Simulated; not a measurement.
Input and command of a calculation (plane waves; scalar-relativistic PAW potentials unless the input names others):

```yaml
crystal:
  lattice:
    - [4.032, 0.0, 0.0]
    - [0.0, 4.032, 0.0]
    - [0.0, 0.0, 4.032]
  atoms:
    - { symbol: Sr, position: [0.0, 0.0, 0.0] }
    - { symbol: Tl, position: [0.5, 0.5, 0.5558035714] }
basis:
  ecutwfc: 420
kpoints:
  mp_grid: { grid: [10, 10, 10] }
hamiltonian:
  xc: pbesol
scf:
  occupations: { method: fermi_dirac, width: 2.0 }
  max_iter: 50
output:
  forces: true
  eigenvalues: true
  stress: true
```

```bash
dft run input.yaml --threads 1 --pin off --max-ram 1331MiB --backend cpu --events-out ev --progress --plain --runs-dir out
```

Abridged log:
```
band count auto-derived: 43 (N_el = 23.0; filled up to band 12; 16 by the electrons, moments and atoms)
Pseudopotentials: kind: paw
Pseudopotential: Sr, paw, valence charge 10, recommended cutoff 420 eV (normal)
Pseudopotential: Tl, paw, valence charge 13, recommended cutoff 420 eV (normal)
Functional definition: PBEsol
Crystal: 2 atoms, lattice volume = 65.548 Å³
Basis set: ecut = 420 eV, 1309 PW (Γ), exchange–correlation on 54×54×54 points (8 copies of the dense FFT grid, shifted against one another)
Bands: 43, of which v1, the nominal top of the filled ones, is band 12 counted from 1 (11 counted from 0)
Symmetry: 8 space group operations
Space group: P4mm (ITA 99), of the structure as read, at distance tolerance 4.0e-5 Å
k-points: 126 of 1000 (time reversal used)
Initial density: superposition of atomic densities (neutral atoms: chi_scale 0, normalization atom), corrected by the library's trained network
Initial wavefunctions: pseudopotential atomic-orbital guess
Functional: x = pbesol(κ = 0.804, μ = 0.12345679), c = pbesol(β = 0.046)
SCF iter   1: F=—  HF=-14796.643171 eV  |F-HF|=—  |Δ(HF+E_count)|=         —  Δρ=1.51e-2  dr2=5.03e-1  ethr=1.77e-3  ⟨swp⟩=10.2  Hψ=30493  notcnv=0
SCF iter   2: F=—  HF=-14796.536789 eV  |F-HF|=—  |Δ(HF+E_count)|=   1.06e-1  Δρ=1.02e-2  dr2=2.14e-1  ethr=1.77e-3  ⟨swp⟩=1.0  Hψ=6426  notcnv=0
SCF iter   3: F=—  HF=-14796.462732 eV  |F-HF|=—  |Δ(HF+E_count)|=   7.41e-2  Δρ=2.26e-3  dr2=6.83e-3  ethr=9.32e-4  ⟨swp⟩=1.0  Hψ=5418  notcnv=0
SCF iter   4: F=—  HF=-14796.461144 eV  |F-HF|=—  |Δ(HF+E_count)|=   1.59e-3  Δρ=5.72e-4  dr2=2.01e-4  ethr=2.97e-5  ⟨swp⟩=1.0  Hψ=5590  notcnv=0
SCF iter   5: F=—  HF=-14796.461174 eV  |F-HF|=—  |Δ(HF+E_count)|=   2.99e-5  Δρ=1.74e-4  dr2=1.54e-5  ethr=8.72e-7  ⟨swp⟩=2.1  Hψ=8688  notcnv=0
SCF iter   6: F=—  HF=-14796.461167 eV  |F-HF|=—  |Δ(HF+E_count)|=   7.31e-6  Δρ=2.97e-5  dr2=5.41e-7  ethr=6.69e-8  ⟨swp⟩=2.2  Hψ=8250  notcnv=0
SCF iter   7: F=-14796.461167 eV  HF=-14796.461167 eV  |F-HF|=5.67e-9  |Δ(HF+E_count)|=   2.99e-7  Δρ=6.05e-6  dr2=1.55e-8  ethr=4.35e-10  ⟨swp⟩=8.9  Hψ=24860  notcnv=0
SCF 1 converged in 7 iterations: F = -14796.461167 eV  dr2 = 1.55e-8
SCF converged after 7 iterations
Free energy (F): -14796.461167 eV
Harris-Foulkes:  -14796.461167 eV  (|F-HF|=5.67e-9)
Internal energy: -14782.238941 eV  (E = F + TS)
E sigma→0 (E₀):  -14789.350054 eV
Entropy (-TS):   -14.222226 eV (-7111.113 meV/atom)
Fermi energy:    8.024454 eV
--- Forces (eV/Å), atoms counted from 1 ---
  atom   1  Sr     0.00000000     0.00000000     0.42463522
  atom   2  Tl     0.00000000     0.00000000    -0.42461988
--- Stress (GPa, compression-positive) ---
        9.537888       0.000000       0.000000
        0.000000       9.537888       0.000000
        0.000000       0.000000       9.023589
  P = ⅓ Tr σ = 9.3665 GPa (93.665 kbar)
```

Q: What should be changed?

A: The fault is a smearing of electronvolts (scf.occupations: {"method": "gaussian", "width": 0.1} → {"method": "fermi_dirac", "width": 2.0}, the first being the value of the sound run). Setting it back cures it. The run converged all the same, with an energy at zero smearing 275 meV/atom below the reference's, pressure 9.37 GPa, largest force 0.425 eV/Å, no gap on the mesh, so convergence alone doesn't show that an input is right. A reference run from the same start on usual settings converged with pressure 0.11 GPa, largest force 0.400 eV/Å, no gap on the mesh.

Of two timed runs behind this (inputs of 2 atoms), the shorter needed 25 s of wall time and the longer 44 s, on one thread (processor not recorded). Among them: PBEsol single point, 25 s. The program was a development build.
